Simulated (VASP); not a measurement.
# PbI2 (R-3m) in VASP: equation of state

How stiff is PbI2 in PBE, and what volume does it want? The cell is scaled to several volumes.

Everything below comes from runs of VASP 6.6.1. Logs are shortened: lines on timing, memory, paths and dates and some standing lists are left out, and cuts for length are marked.

### Step 1. Starting point

It takes space group R-3m (No. 166, trigonal). Conventional cell: a = 4.557 Å, b = 4.557 Å, c = 20.937 Å, α = 90.00°, β = 90.00°, γ = 120.00°. Around Pb (site symmetry -3m) lie 6 I at 3.22 Å. I (site symmetry 3m) has 3 Pb at 3.22 Å as nearest neighbours.

### Step 2. Equation of state, PBE, 39.33 Å³/atom (volume scaled by 0.94)

The input, INCAR:

```
SYSTEM = PbI2
ALGO = Normal
EDIFF = 1E-7
ENCUT = 520
GGA = PE
ISIF = 2
ISMEAR = -1
LASPH = .True.
LCHARG = .False.
LREAL = .False.
LWAVE = .False.
NBANDS = 21
NELM = 100
PREC = Accurate
SIGMA = 0.05
```

The input, KPOINTS:

```
k-points
0
Gamma
  7 7 7
  0 0 0
```

The input, POSCAR:

```
PbI2
1.0
    2.2319869487      1.2886382656      6.8365314527
   -2.2319869487      1.2886382656      6.8365314527
    0.0000000000     -2.5772765313      6.8365314527
Pb I
1 2
Direct
    0.0000000000      0.0000000000      0.0000000000
    0.7550000000      0.7550000000      0.7550000000
    0.2450000000      0.2450000000      0.2450000000
```

Potentials or basis: VASP PAW PBE potentials, release 64 (Pb_d, I).

Started as:

```sh
$ cat potpaw_PBE.64/Pb_d/POTCAR potpaw_PBE.64/I/POTCAR > POTCAR
$ mpirun -np 1 vasp_std > vasp.out
```

OUTCAR:

```text
SYSTEM = PbI2
   EDIFF = 1E-7
   ENCUT = 520
   GGA = PE
   ISIF = 2
   ISMEAR = -1
   LASPH = .True.
   LREAL = .False.
   NELM = 100
   PREC = Accurate

 Found     44 irreducible k-points:

 Following reciprocal coordinates:
            Coordinates               Weight
  0.000000  0.000000  0.000000      1.000000
  0.142857  0.000000  0.000000      6.000000
  0.285714 -0.000000  0.000000      6.000000
  0.428571  0.000000  0.000000      6.000000
  0.142857  0.142857  0.000000      6.000000
  0.285714  0.142857  0.000000     12.000000
   k-points           NKPTS =     44   k-points in BZ     NKDIM =     44   number of bands    NBANDS=     21
   number of dos      NEDOS =    301   number of ions     NIONS =      3
   total plane-waves  NPLWV = 157464
   dimension x,y,z NGX =    54 NGY =   54 NGZ =   54
   dimension x,y,z NGXF=   108 NGYF=  108 NGZF=  108
   ions per type =               1   2
   NGX,Y,Z   is equivalent  to a cutoff of  12.29, 12.29, 12.29 a.u.
   NGXF,Y,Z  is equivalent  to a cutoff of  24.57, 24.57, 24.57 a.u.
 SYSTEM =  PbI2
   PREC   = accura    normal or accurate (medium, high low for compatibility)
   ISTART =      0    job   : 0-new  1-cont  2-samecut
   ICHARG =      2    charge: 1-file 2-atom 10-const
   ISPIN  =      1    spin polarized calculation?
   LNONCOLLINEAR =      F non collinear calculations
   LSORBIT =      F    spin-orbit coupling
   LASPH  =      T    aspherical Exc in radial PAW
   ENCUT  =  520.0 eV  38.22 Ry    6.18 a.u.  13.58 13.58 13.58*2*pi/ulx,y,z
   NELM   =    100;   NELMIN=  2; NELMDL= -5     # of ELM steps
   EDIFF  = 0.1E-06   stopping-criterion for ELM
   LREAL  =      F    real-space projection
   EDIFFG = 0.1E-05   stopping-criterion for IOM
   NSW    =      0    number of steps for IOM
   IBRION =     -1    ionic relax: 0-MD 1-quasi-New 2-CG
   NFREE  =      0    steps in history (QN), initial steepest desc. (CG)
   ISIF   =      2    stress and relaxation
   ISYM   =      2    0-nonsym 1-usesym 2-fastsym
   POTIM  = 0.5000    time-step for ionic-motion
   TEBEG  =    0.0;   TEEND  =   0.0 temperature during run
   PSTRESS=    0.0 pullay stress
   NELECT =      28.0000    total number of electrons
   NUPDOWN=      -1.0000    fix difference up-down
   EMIN   =  10.00;   EMAX   =-10.00  energy-range for DOS
   EFERMI =   0.00;   METHOD = LEGACY
   ISMEAR =    -1;   SIGMA  =   0.05  broadening in eV -4-tet -1-fermi 0-gaus
   EFERMI_NEDOS =   21; number of points for ismear=-14 and -15
   IALGO  =     38    algorithm
   IMIX   =      4    mixing-type and parameters
     AMIX     =   0.40;   BMIX     =  1.00
     AMIX_MAG =   1.60;   BMIX_MAG =  1.00
  volume/ion in A,a.u.               =      39.33       265.39
  Fermi-wavevector in a.u.,A,eV,Ry     =   1.013579  1.915387 13.977841  1.027342
  Thomas-Fermi vector in A             =   2.146756
   LORBIT       =      0    0 simple, 1 ext, 2 COOP (PROOUT), +10 PAW based schemes
   GGA     = PE    functional components
[... 5 lines left out ...]
 non-spin polarized calculation
  energy-cutoff  :      520.00
  volume of cell :      117.98
 maximum number of plane-waves:      3197
   NGX = 27   NGY = 27   NGZ = 27

 number of electron      28.0000001 magnetization

 Free energy of the ion-electron system (eV)
  ---------------------------------------------------
  ext. energy  EPLUGINS =         0.00000000
  ---------------------------------------------------
  free energy    TOTEN  =        -8.41165480 eV

  energy without entropy =       -8.41165480  energy(sigma->0) =       -8.41165480

 E-fermi :   4.3986     XC(G=0):  -8.3934

 val. band max:        3.3966091271   @ k =   0.4286   0.4286   0.4286
 cond. band min:       5.5770664520   @ k =   0.4286   0.4286   0.4286
 fundamental gap:      2.1804573248
 Fermi energy:         4.3985910211

 k-point     1 :       0.0000    0.0000    0.0000
  band No.  band energies     occupation
      1     -12.8025      2.00000
      2     -12.8025      2.00000
      3     -12.7800      2.00000
      4     -12.7692      2.00000
      5     -12.7692      2.00000
      6      -9.2530      2.00000
[... 13 lines left out ...]
     20      10.5965      0.00000
     21      11.1995      0.00000

 k-point     2 :       0.1429    0.0000    0.0000
  band No.  band energies     occupation
      1     -12.8136      2.00000
      2     -12.7996      2.00000
      3     -12.7772      2.00000
      4     -12.7708      2.00000
      5     -12.7675      2.00000
      6      -9.1430      2.00000
[... 13 lines left out ...]
     20      10.8912      0.00000
     21      11.2674      0.00000

 k-point     3 :       0.2857   -0.0000    0.0000
  band No.  band energies     occupation
      1     -12.8395      2.00000
      2     -12.7956      2.00000
      3     -12.7775      2.00000
      4     -12.7664      2.00000
      5     -12.7613      2.00000
      6      -8.8473      2.00000
[... 13 lines left out ...]
     20      11.5128      0.00000
     21      11.6509      0.00000

 k-point     4 :       0.4286    0.0000    0.0000
  band No.  band energies     occupation
      1     -12.8605      2.00000
      2     -12.7944      2.00000
      3     -12.7803      2.00000
      4     -12.7600      2.00000
      5     -12.7541      2.00000
      6      -8.4921      2.00000
[... 13 lines left out ...]
     20      11.5879      0.00000
     21      11.8553      0.00000

 k-point     5 :       0.1429    0.1429    0.0000
  band No.  band energies     occupation
      1     -12.8136      2.00000
      2     -12.7996      2.00000
      3     -12.7771      2.00000
      4     -12.7708      2.00000
      5     -12.7675      2.00000
      6      -9.1351      2.00000
[... 13 lines left out ...]
     20      10.8079      0.00000
     21      11.0743      0.00000

 k-point     6 :       0.2857    0.1429    0.0000
  band No.  band energies     occupation
      1     -12.8292      2.00000
      2     -12.7995      2.00000
      3     -12.7731      2.00000
      4     -12.7727      2.00000
      5     -12.7625      2.00000
      6      -8.9259      2.00000
[... 13 lines left out ...]
     20      10.7869      0.00000
     21      11.5417      0.00000

 [... further k-points ...]

------------------------ aborting loop because EDIFF is reached ----------------------------------------

  FORCE on cell =-STRESS in cart. coord.  units (eV):
  Direction    XX          YY          ZZ          XY          YZ          ZX
  --------------------------------------------------------------------------------------
  -------------------------------------------------------------------------------------
  Total        2.9154930      2.9154930      3.0636368      0.0000000     -0.0000000      0.0000000
  in kB       39.5924931     39.5924931     41.6042906      0.0000000     -0.0000000      0.0000000
  external PRESSURE =      40.2630923 kB  Pullay stress =       0.0000000 kB

 VOLUME and BASIS-vectors are now :
 -----------------------------------------------------------------------------
  energy-cutoff  :      520.00
  volume of cell :      117.98
      direct lattice vectors                 reciprocal lattice vectors
     2.231986949  1.288638266  6.836531453     0.224015647  0.129335494  0.048757668
    -2.231986949  1.288638266  6.836531453    -0.224015647  0.129335494  0.048757668
     0.000000000 -2.577276531  6.836531453     0.000000000 -0.258670988  0.048757668

 POSITION                                       TOTAL-FORCE (eV/Angst)
 -----------------------------------------------------------------------------------
      0.00000      0.00000      0.00000         0.000000      0.000000      0.000000
      0.00000     -0.00000     15.48474        -0.000000     -0.000000      0.488628
      0.00000     -0.00000      5.02485        -0.000000      0.000000     -0.488628
 -----------------------------------------------------------------------------------
    total drift:                               -0.000000     -0.000000      0.000000

  FREE ENERGIE OF THE ION-ELECTRON SYSTEM (eV)
  ---------------------------------------------------
  free  energy   TOTEN  =        -8.4116547987 eV

  energy  without entropy=       -8.4116547987  energy(sigma->0) =       -8.41165480
```

It took 4.2 min on 1 thread of Intel Xeon Platinum 8488C (Sapphire Rapids), shared host; peak memory 0.45 GiB.

What came out:

| Property | Result |
| --- | --- |
| Free energy | -8.4117 eV |
| Pressure | 4.0 GPa |
| Largest force | 0.489 eV/Å |
| Band gap on the k mesh | 2.18 eV, direct |

Caveat: spin-orbit coupling is left out, which as a rule narrows the gap of such compounds by several tenths of an eV; an odd mesh through Γ misses points on the zone boundary, where band edges often lie.

### Step 3. Equation of state, PBE, 40.16 Å³/atom (volume scaled by 0.96)

The input, INCAR:

```
PREC = Accurate
ENCUT = 520
EDIFF = 1E-7
ISMEAR = -1
SIGMA = 0.05
LREAL = F
LASPH = T
NELM = 60
ALGO = Normal
ISIF = 2
LWAVE = F
LCHARG = F
GGA = PE
NBANDS = 21
```

The input, KPOINTS:

```
regular mesh
0
Gamma
  7 7 7
```

The input, POSCAR:

```
PbI2
1.0
    2.2477056845      1.2977134820      6.8846776267
   -2.2477056845      1.2977134820      6.8846776267
    0.0000000000     -2.5954269641      6.8846776267
Pb I
1 2
Direct
    0.0000000000      0.0000000000      0.0000000000
    0.7550000000      0.7550000000      0.7550000000
    0.2450000000      0.2450000000      0.2450000000
```

Potentials or basis: VASP PAW PBE potentials, release 64 (Pb_d, I).

Started as:

```sh
$ cat potpaw_PBE.64/Pb_d/POTCAR potpaw_PBE.64/I/POTCAR > POTCAR
$ mpirun -np 1 vasp_std > vasp.out
```

It took 3.9 min on 1 thread of Intel Xeon Platinum 8488C (Sapphire Rapids), shared host; peak memory 0.46 GiB.

It converged, with:

| Item | Value |
| --- | --- |
| Free energy | -8.4686 eV |
| Pressure | 3.2 GPa |
| Largest force | 0.366 eV/Å |
| Band gap on the k mesh | 2.21 eV, direct |

Caveat: spin-orbit coupling is left out, which as a rule narrows the gap of such compounds by several tenths of an eV; an odd mesh through Γ misses points on the zone boundary, where band edges often lie.

### Step 4. Equation of state, PBE, 41.00 Å³/atom (volume scaled by 0.98)

The input, INCAR:

```
SYSTEM = PbI2
ALGO = Normal
EDIFF = 1E-7
ENCUT = 520
GGA = PE
ISIF = 2
ISMEAR = -1
LASPH = .TRUE.
LCHARG = .FALSE.
LREAL = .FALSE.
LWAVE = .FALSE.
NBANDS = 21
NELM = 80
PREC = Accurate
SIGMA = 0.05
```

The input, KPOINTS:

```
k-points
0
G
  7 7 7
  0 0 0
```

The input, POSCAR:

```
PbI2
1.0
    2.2632075929      1.3066635130      6.9321596625
   -2.2632075929      1.3066635130      6.9321596625
    0.0000000000     -2.6133270260      6.9321596625
Pb I
1 2
Direct
    0.0000000000      0.0000000000      0.0000000000
    0.7550000000      0.7550000000      0.7550000000
    0.2450000000      0.2450000000      0.2450000000
```

Started as:

```sh
$ cat potpaw_PBE.64/Pb_d/POTCAR potpaw_PBE.64/I/POTCAR > POTCAR
$ mpirun -np 1 vasp_std > vasp.out
```

Run time: 3.7 min. Hardware: 1 thread of Intel Xeon Platinum 8488C (Sapphire Rapids), shared host; peak memory 0.46 GiB.

The run converged. Its results:

```
Free energy            : -8.5133 eV
Pressure               : 2.5 GPa
Largest force          : 0.253 eV/Å
Band gap on the k mesh : 2.23 eV, direct
```

Caveat: spin-orbit coupling is left out, which as a rule narrows the gap of such compounds by several tenths of an eV; an odd mesh through Γ misses points on the zone boundary, where band edges often lie.

### Step 5. Equation of state, PBE, 42.67 Å³/atom (volume scaled by 1.02)

The input, INCAR:

```
PREC     = Accurate       # precision mode
ENCUT    = 520            # plane-wave cutoff, eV
EDIFF    = 1E-7           # SCF threshold, eV
ISMEAR   = -1             # smearing method
SIGMA    = 0.05           # smearing width, eV
LREAL    = False          # projectors in reciprocal space
LASPH    = True           # aspherical terms in the spheres
NELM     = 60             # most SCF steps
ALGO     = Normal         # electronic algorithm
ISIF     = 2              # what is computed and relaxed
LWAVE    = False          # write WAVECAR
LCHARG   = False          # write CHGCAR
GGA      = PE             # functional
NBANDS   = 21             # bands
```

The input, KPOINTS:

```
regular mesh
0
Gamma
  7 7 7
```

The input, POSCAR:

```
PbI2
1.0
    2.2935898437      1.3242047136      7.0252198900
   -2.2935898437      1.3242047136      7.0252198900
    0.0000000000     -2.6484094274      7.0252198900
Pb I
1 2
Direct
    0.0000000000      0.0000000000      0.0000000000
    0.7550000000      0.7550000000      0.7550000000
    0.2450000000      0.2450000000      0.2450000000
```

Started as:

```sh
$ cat potpaw_PBE.64/Pb_d/POTCAR potpaw_PBE.64/I/POTCAR > POTCAR
$ mpirun -np 1 vasp_std > vasp.out
```

Wall time 3.2 min (1 thread of Intel Xeon Platinum 8488C (Sapphire Rapids), shared host); peak memory 0.47 GiB.

The run converged. Its results:

- Free energy: -8.5711 eV
- Pressure: 1.2 GPa
- Largest force: 0.051 eV/Å
- Band gap on the k mesh: 2.26 eV, direct

Caveat: spin-orbit coupling is left out, which as a rule narrows the gap of such compounds by several tenths of an eV; an odd mesh through Γ misses points on the zone boundary, where band edges often lie.

(Continued in part 2 of 2.)
